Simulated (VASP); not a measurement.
Results of a VASP single-point calculation on MgSe (strained database structure)

POSCAR

```
Mg Se
 1.0000000000000000
     0.0000000000000000    2.9238825210999999    3.0392711870000002
     2.9238825210999999    0.0000000000000000    3.0392711870000002
     2.9238825210999999    2.9238825210999999    0.0000000000000000
 Mg  Se
   1   1
Cartesian
  0.0000000000000000  0.0000000000000000  0.0000000000000000
  1.4619412605499997  1.4619412605499997  1.5196355934999999
```

* gap between bands v and c: 3.33 eV
* least direct gap: 3.33 eV

Band v is the last that the valence electrons fill when counted band by band, and c is the next. Levels in eV from the top of v:

| point | v−1 | v | c | c+1 |
| --- | --- | --- | --- | --- |
| Γ | 0.00 | 0.00 | 3.33 | 7.75 |
| X | -1.05 | -1.05 | 3.90 | 5.68 |
| K | -2.02 | -1.00 | 4.71 | 6.89 |
| L | -0.52 | -0.31 | 4.88 | 7.35 |
| W | -1.95 | -1.45 | 5.71 | 7.91 |

Task: Which of these levels of theory gave these results?
A. LDA
B. r²SCAN
C. PBE
D. PBE with spin–orbit coupling
E. PBEsol
F. HSE06
G. PBE0

Result: B.

The INCAR was:

```
NELM = 120
EDIFF = 1E-7
ISMEAR = 0
METAGGA = R2SCAN
ENCUT = 520
ISIF = 2
LCHARG = .FALSE.
NSW = 0
LREAL = .FALSE.
IBRION = -1
SIGMA = 0.01
LASPH = .TRUE.
LWAVE = .FALSE.
ALGO = Normal
NBANDS = 11
PREC = Accurate
```

Run time: the r2SCAN single point behind this (2 atoms in its input) took 70 s (wall time) on one MPI rank of Intel Xeon Platinum 8488C. The command was `mpirun -np 1 vasp_std`. The host was shared with other jobs, which can slow a run.
